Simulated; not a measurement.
Input and command of a calculation (plane waves; scalar-relativistic PAW potentials unless the input names others):

```yaml
crystal:
  lattice:
    - [3.75133808, 0.0, 0.0]
    - [0.0, 3.75133808, 0.0]
    - [0.0, 0.0, 2.46689113]
  atoms:
    - { symbol: Os, position: [0.0, 0.0, 0.0] }
    - { symbol: Os, position: [0.5, 0.5, 0.5] }
    - { symbol: O, position: [0.3016884002, 0.3016884002, 0.0] }
    - { symbol: O, position: [0.1983115998, 0.8016884002, 0.5] }
    - { symbol: O, position: [0.8016884002, 0.1983115998, 0.5] }
    - { symbol: O, position: [0.6983115998, 0.6983115998, 0.0] }
basis:
  ecutwfc: 420
kpoints:
  mp_grid: { grid: [8, 8, 12] }
hamiltonian:
  xc: pbe
scf:
  occupations: { method: gaussian, width: 0.1 }
  max_iter: 50
output:
  forces: true
  eigenvalues: true
  stress: true
```

```bash
dft run input.yaml --threads 1 --pin off --max-ram 2560MiB --backend cpu --events-out ev --progress --plain --runs-dir out
```

Abridged log:
```
Basis set: ecut = 420 eV, 681 PW (Γ), exchange–correlation on 54×54×36 points (8 copies of the dense FFT grid, shifted against one another)
Bands: 34, of which v1, the nominal top of the filled ones, is band 28 counted from 1 (27 counted from 0)
Symmetry: 16 space group operations
k-points: 105 of 768
SCF iter   1: F=—  HF=-24992.177105 eV  |F-HF|=—  |Δ(HF+E_count)|=         —  Δρ=5.44e-2  dr2=7.64e-1  ethr=1.77e-3  ⟨swp⟩=6.9  Hψ=16017  notcnv=0  defer=5
SCF iter   2: F=—  HF=-24991.940659 eV  |F-HF|=—  |Δ(HF+E_count)|=   2.36e-1  Δρ=2.99e-2  dr2=2.41e-1  ethr=1.36e-3  ⟨swp⟩=2.0  Hψ=4841  notcnv=0  defer=139
SCF iter   3: F=—  HF=-24991.856065 eV  |F-HF|=—  |Δ(HF+E_count)|=   8.46e-2  Δρ=4.06e-3  dr2=1.85e-3  ethr=4.31e-4  ⟨swp⟩=2.0  Hψ=6841  notcnv=0  defer=141
SCF iter   4: F=—  HF=-24991.855779 eV  |F-HF|=—  |Δ(HF+E_count)|=   2.86e-4  Δρ=8.98e-4  dr2=2.21e-4  ethr=3.31e-6  ⟨swp⟩=2.3  Hψ=6811  notcnv=0  defer=139
SCF iter   5: F=—  HF=-24991.855738 eV  |F-HF|=—  |Δ(HF+E_count)|=   4.10e-5  Δρ=1.99e-4  dr2=8.04e-6  ethr=3.95e-7  ⟨swp⟩=2.1  Hψ=5260  notcnv=0  defer=139
SCF iter   6: F=—  HF=-24991.855709 eV  |F-HF|=—  |Δ(HF+E_count)|=   2.90e-5  Δρ=4.47e-5  dr2=4.59e-7  ethr=1.44e-8  ⟨swp⟩=2.0  Hψ=6292  notcnv=0  defer=139
SCF iter   7: F=-24991.855709 eV  HF=-24991.855709 eV  |F-HF|=4.73e-9  |Δ(HF+E_count)|=   2.24e-8  Δρ=8.59e-6  dr2=2.10e-8  ethr=1.79e-10  ⟨swp⟩=10.9  Hψ=17217  notcnv=0
SCF 1 converged in 7 iterations: F = -24991.855709 eV  dr2 = 2.10e-8
SCF converged after 7 iterations
Free energy (F): -24991.855709 eV
Harris-Foulkes:  -24991.855709 eV  (|F-HF|=4.73e-9)
Internal energy: -24991.836613 eV  (E = F + TS)
E sigma→0 (E₀):  -24991.846161 eV
Entropy (-TS):   -0.019095 eV (-3.183 meV/atom)
Fermi energy:    32.987308 eV
--- Forces (eV/Å), atoms counted from 1 ---
  atom   1  Os     0.00000000     0.00000000     0.00000000
  atom   2  Os     0.00000000     0.00000000     0.00000000
  atom   3  O     -3.78094184    -3.78094184     0.00000000
  atom   4  O      3.78094184    -3.78094184     0.00000000
  atom   5  O     -3.78094184     3.78094184     0.00000000
  atom   6  O      3.78094184     3.78094184     0.00000000
--- Stress (GPa, compression-positive) ---
      707.089101       0.000000       0.000000
        0.000000     707.089101       0.000000
        0.000000       0.000000     887.755384
  P = ⅓ Tr σ = 767.3112 GPa (7673.112 kbar)
```

Task: The run was meant for a cell not far from equilibrium. What is wrong with this input?

Result: The fault is a lattice far too small (lattice vectors times 0.800). Setting it back cures it. The run converged all the same, with an energy at zero smearing 7.0 eV/atom above the reference's, pressure 767.31 GPa, largest force 5.347 eV/Å, no gap on the mesh, so convergence alone doesn't show that an input is right. A reference run of the cell with lattice vectors 4.6892 0.0000 0.0000; 0.0000 4.6892 0.0000; 0.0000 0.0000 3.0836 Å and the atoms in their places converged, and the end of its own relaxation has pressure -7.11 GPa, largest force 0.000 eV/Å, no gap on the mesh (its cell was held, or driven to that pressure on purpose).

The run took 6 s on 1 thread of Arm Neoverse V2 (shared host), peak memory 0.35 GiB.